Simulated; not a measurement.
Crystal: LaTe.

```xyz
2
Lattice="0.0000 3.2180 3.2180 3.2180 0.0000 3.2180 3.2180 3.2180 0.0000" Properties=species:S:1:pos:R:3 pbc="T T T"
La    0.0000    0.0000    0.0000
Te    3.2180    3.2180    3.2180
```

```yaml
Program: an electronic-structure code
Task: relaxation of cell and atoms
Functional: PBEsol0
Potentials_or_basis: built-in PAW
Cutoff: "420 eV (not typed: the program's choice for these potentials)"
k_mesh: 4 × 4 × 4
Occupations: methfessel-paxton, width 0.1 eV
Spin: collinear spin, random start
Starting_moments: "[-0.35, 0.0] μB"
```

At the start: volume 33.32 Å³/atom.

Task: Where does the relaxation end?

Result: It ends after 4 steps and the volume is 32.66 Å³/atom (-2.0 %); space group Fm-3m (No. 225, to 0.05 Å); moment 0.05 μB per cell.

The path:
```
step  energy change (eV)  largest force (eV/Å)  volume (Å³)
   1              0.0000                0.0000        66.65
   2             -0.0015                0.0000        64.09
   3             -0.0059                0.0000        65.31
   4             -0.0057                0.0000        65.31
```

Final structure:
```
La Te
1.0
     0.00000    3.19640    3.19640
     3.19640    0.00000    3.19640
     3.19640    3.19640    0.00000
La Te
1 1
Direct
  0.00000 0.00000 0.00000
  0.50000 0.50000 0.50000
```

Caveat: the k mesh is coarse (spacing up to 0.42 Å⁻¹), so the values aren't converged, least of all with exact exchange; the magnetic or orbital state may not be the lowest; the plane-wave basis is chosen anew once the cell has moved, so the energies of steps on either side of that aren't comparable; the PAW data sets come from PBE, with cores solved anew for the run's functional, which leaves a small shift of forces and pressure.

Time and hardware: the PBEsol0 cell relaxation behind this (2 atoms in its input) took 3.8 min on one thread of Intel Xeon 6975P-C (Granite Rapids). Launch command: `dft run input.yaml --threads 1 --pin off --max-ram 2560MiB --backend cpu --events-out ev --progress --plain --runs-dir out`. The host was shared, so the time is rough. The program was a development build.
